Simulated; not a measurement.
Runs of the program on TaS2. It takes space group P6_3/mmc (No. 194, hexagonal). The conventional cell has a = 3.339 Å, b = 3.339 Å, c = 12.551 Å, α = 90.00°, β = 90.00°, γ = 120.00°. Around Ta (site symmetry -6m2) lie 6 S at 2.47 Å. S (site symmetry 3m) has 3 Ta at 2.47 Å as nearest neighbours. The cell is a database's computed one.

| task | level | spin | cell | k mesh | cutoff (eV) | smearing | points for each segment of the path | gap on the mesh (eV) | pressure (GPa) | relaxed volume (Å³/atom) | largest force (eV/Å) |
| --- | --- | --- | --- | --- | --- | --- | --- | --- | --- | --- | --- |
| band structure | RPBE | off | as given | 9 × 9 × 3 | 420 | fermi-dirac 0.05 eV | 14 | none | 4.0 | - | 0.29 |
| band structure | r2SCAN | off | as given | 9 × 9 × 3 | 500 | fermi-dirac 0.05 eV | 14 | none | -0.1 | - | 0.01 |
| relaxation of cell and atoms | RPBE | off | relaxed | 9 × 9 × 3 | 420 | fermi-dirac 0.05 eV | - | - | 0.0 | (c) | - |
| electrostatic potential | BLYP+D3(BJ) | SOC, no magnetisation | as given | 7 × 7 × 3 | 420 | tetrahedron | - | none | -0.5 | - | 0.52 |
| single point | LDA | off | as given | 9 × 9 × 3 | 420 | gaussian 0.05 eV | - | none | -5.5 | - | 0.27 |
| relaxation of cell and atoms | BLYP+D3(BJ) | off | relaxed | 9 × 9 × 3 | 420 | fermi-dirac 0.05 eV | - | - | 0.0 | 18.20 | - |
| relaxation of cell and atoms | PBEsol+D3(BJ) | off | relaxed | 9 × 9 × 3 | 420 | fermi-dirac 0.05 eV | - | - | 0.0 | (b) | - |
| relaxation of cell and atoms | BLYP+D4 | off | relaxed | 9 × 9 × 3 | 420 | fermi-dirac 0.05 eV | - | - | 0.0 | (a) | - |

Alike in all rows: potentials or basis built-in PAW.

Q: Estimate the missing entries.

A: (a) 19.29; (b) 17.23; (c) 25.96.

Caveats: the PAW data sets come from PBE, with cores solved anew for the run's functional, which leaves a small shift of forces and pressure; the plane-wave basis is chosen anew once the cell has moved, so the energies of steps on either side of that aren't comparable (some runs); spin-orbit coupling is left out, which moves the levels of the heavy elements (some runs); this functional lacks dispersion, which binds the layers, so the pressure and a relaxed spacing across them are unreliable (some runs); the volume moved by over 15 % (some runs); this functional lacks dispersion, which binds the layers, so the pressure and a relaxed spacing across them are unreliable, and here the layers came unbound (some runs); with tetrahedron occupations forces and stress needn't match the slope of the energy (some runs).

A k mesh can miss the band edges, and rows without SOC leave out spin-orbit coupling on Ta.

A gap of «none» marks a metal or a gap under the smearing width.

Runs at the PBE level aren't shown here.

Time and hardware: 8 timed runs behind this (inputs of 6 atoms) took 9.7 s to 1.7 min of wall time each (median 44 s), on 2 threads of Intel Xeon at 2.5 GHz (Skylake/Cascade Lake). Among them: LDA single point, 9.7 s; RPBE band structure, 24 s; r2SCAN band structure, 36 s; BLYP+D3(BJ) cell relaxation, 51 s; PBEsol+D3(BJ) cell relaxation, 80 s; RPBE cell relaxation, 1.7 min. Launch command: `dft run input.yaml --threads 2 --pin off --max-ram 5632MiB --backend cpu --events-out ev --progress --plain --runs-dir out`. The times give a sense of scale, and aren't a controlled comparison. The hosts were shared, and the program was a development build.
